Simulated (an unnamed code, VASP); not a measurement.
**One calculation of ScHO2, two programs**

```xyz
8
Lattice="3.3325 0.0000 0.0000 0.5905 3.7325 0.0000 1.0228 0.3364 6.9425" Properties=species:S:1:pos:R:3 pbc="T T T"
Sc    2.2379    3.1145    2.1270
Sc    2.7723    0.9311    4.7456
O     3.8587    3.2196    1.1339
O     1.1497    0.8778    5.8397
O     3.3535    2.8237    3.9732
O     1.5615    1.2351    2.9939
H     1.0824    0.4432    6.7733
H     0.8722    1.9274    3.3805
```

Change from the starting cell: volume scaled by 0.94.

Alike in both runs: task single point; functional PBE; k mesh 8 × 7 × 4; occupations fermi-dirac, width 0.05 eV; no spin polarisation.

```csv
,VASP,unnamed code
version,VASP 6.6.1,unnamed code
potentials or method,"VASP PAW PBE potentials, release 64 (Sc_sv, O, H)",unnamed-code PAW
plane-wave cutoff (eV),520,420
valence electrons in the cell,48,48
```

|  | VASP | unnamed code | unnamed code less VASP |
| --- | --- | --- | --- |
| gap on the k mesh at the Fermi level (eV) | 4.69 | 4.70 | +0.015 |
| least direct gap on the mesh (eV) | 4.73 | 4.74 | +0.015 |
| pressure (GPa) | 10.3 | 9.4 | -0.80 |
| largest component of the traceless stress (GPa) | 1.52 | 1.33 | -0.188 |
| rms of the force components (eV/Å) | 0.247 | 0.216 | -0.0307 |

Atom by atom the forces differ by 0.042 eV/Å (rms over components).

Caveats: an odd mesh through Γ misses points on the zone boundary, where band edges often lie (VASP); odd divisions of the mesh miss points on the zone boundary, where band edges often lie, so the gap on the mesh can be too wide (unnamed code); the pressure holds a Pulay correction of +0.6 GPa for the finite cutoff (unnamed code).

Time and hardware:

|  | VASP | unnamed code |
| --- | --- | --- |
| wall time | not given | 5.6 s |
| run on | 1 core | 4 threads |
| processor | Intel Xeon Platinum 8488C (Sapphire Rapids) | Arm Neoverse V2 |
| launch command | `mpirun -np 1 vasp_std > vasp.out` | `dft run input.yaml --threads 4 --pin off --max-ram 10240MiB --backend cpu --events-out ev --progress --plain --runs-dir out` |

Each time is that of a single run on a host shared with other jobs, which can slow it. A time includes anything else that the run computed. The unnamed code was a development build. These times show the scale of the cost.
